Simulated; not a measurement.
Property card for TaRu

The calculation used an electronic-structure code, DFT r2SCAN, scalar-relativistic, plane waves, PAW.

Settings: cutoff 500 eV, Γ-centred mesh 14×14×14 on the computed 2-atom cell, Gaussian smearing of 0.10 eV; no spin polarisation.

The structure is relaxed at this level of theory with its symmetry kept. Whether it is the stable form of this composition wasn't checked.

```
Ta Ru
1.0
     3.15486    0.00000    0.00000
     0.00000    3.15486    0.00000
     0.00000    0.00000    3.15486
Ta Ru
1 1
Direct
  0.50000 0.50000 0.50000
  0.00000 0.00000 0.00000
```

| Quantity | Value |
| --- | --- |
| Space group | Pm-3m (No. 221) |
| Volume per atom | 15.70 Å³ |
| Formation energy from the elements' standard states (uncorrected) | -0.313 eV/atom |
| Generalised Kohn–Sham band gap | none (metal) |
| Density of states at the Fermi level | 3.18 states/eV per cell |
| Löwdin character within 0.5 eV of the Fermi level | Ta 5d 49 %, Ru 4d 46 % |
| Bulk modulus | 267 GPa |
| Its pressure derivative | 4.2 |
| Bader charges (e) | Ta (1 in the cell) 1.19, Ru (1 in the cell) -1.19 |

Spin-orbit coupling is left out, which matters for the bands of heavy elements.

Time and hardware: 8 of the runs behind this took 7.8 to 45 s of wall time each (median 9.2 s), on 1 to 4 threads of Arm Neoverse V2 (where recorded). Some hosts were shared with other jobs. The program was a development build.
